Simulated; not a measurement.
How settings move the G0W0 gap of KF (Fm-3m)

KF (Fm-3m) from a database structure, relaxed with r2SCAN; one-shot G0W0 without spin-orbit coupling. Spin-unpolarised throughout; all numbers are computed.

```
K F
1.0
     0.00000    2.65896    2.65896
     2.65896    0.00000    2.65896
     2.65896    2.65896    0.00000
K F
1 1
Direct
  0.00000 0.00000 0.00000
  0.50000 0.50000 0.50000
```

Gaps are read over the mesh points alone. G0W0 here is at a finite number of bands, screening cutoff and k mesh, not at the basis limit.
```tsv
start	potentials	frequency model	mesh	empty bands	screening cutoff (eV)	Kohn-Sham gap (eV)	G0W0 gap (eV)
PBE	PAW	contour deformation	6×6×6	112	120	6.26	9.64
PBE	PAW	contour deformation	6×6×6	278	220	6.26	9.81
PBE	PAW	contour deformation	6×6×6	511	300	6.26	9.88
HSE06	PAW	contour deformation	6×6×6	278	220	8.26	10.72
r2SCAN	PAW	contour deformation	6×6×6	278	220	6.91	10.12
PBE0	PAW	contour deformation	6×6×6	278	220	9.04	10.96
PBE	PAW	Godby-Needs pole	6×6×6	278	220	6.26	9.75
PBE	PAW	contour deformation	8×8×8	61	80	6.26	9.60
PBE	norm-conserving	contour deformation	6×6×6	278	220	6.25	9.82
```

Over the mesh points the PBE gap of 6.26 eV becomes a quasiparticle gap of 9.88 eV (direct at Γ), a change of +3.62 eV. Renormalisation factors Z lie between 0.78 and 0.89.

Raising bands and cutoff together moves the gap by +0.17 eV (120 to 220 eV), then +0.07 eV (220 to 300 eV); the last step is still large, so the basis limit isn't reached. Starting from HSE06 (8.26 eV against PBE's 6.26 eV) gives 10.72 eV, +0.91 eV from G0W0@PBE at the same screening cutoff. Starting from r2SCAN (6.91 eV against PBE's 6.26 eV) gives 10.12 eV, +0.31 eV from G0W0@PBE at the same screening cutoff. Starting from PBE0 (9.04 eV against PBE's 6.26 eV) gives 10.96 eV, +1.15 eV from G0W0@PBE at the same screening cutoff. The Godby-Needs plasmon pole differs from contour deformation by -0.06 eV. Norm-conserving potentials (wave cutoff 1320 eV against 420 eV) shift the quasiparticle gap by +0.01 eV and the PBE gap by -0.01 eV. r2SCAN runs take a wave cutoff of 500 eV.

Timing: 9 timed runs behind this (inputs of 2 atoms) took 5.7 to 26 s of wall time each (median 18 s), on one NVIDIA H100 GPU, with 2 threads of AMD EPYC 7R13 (Zen 3). The hosts were shared, and the program was a development build.
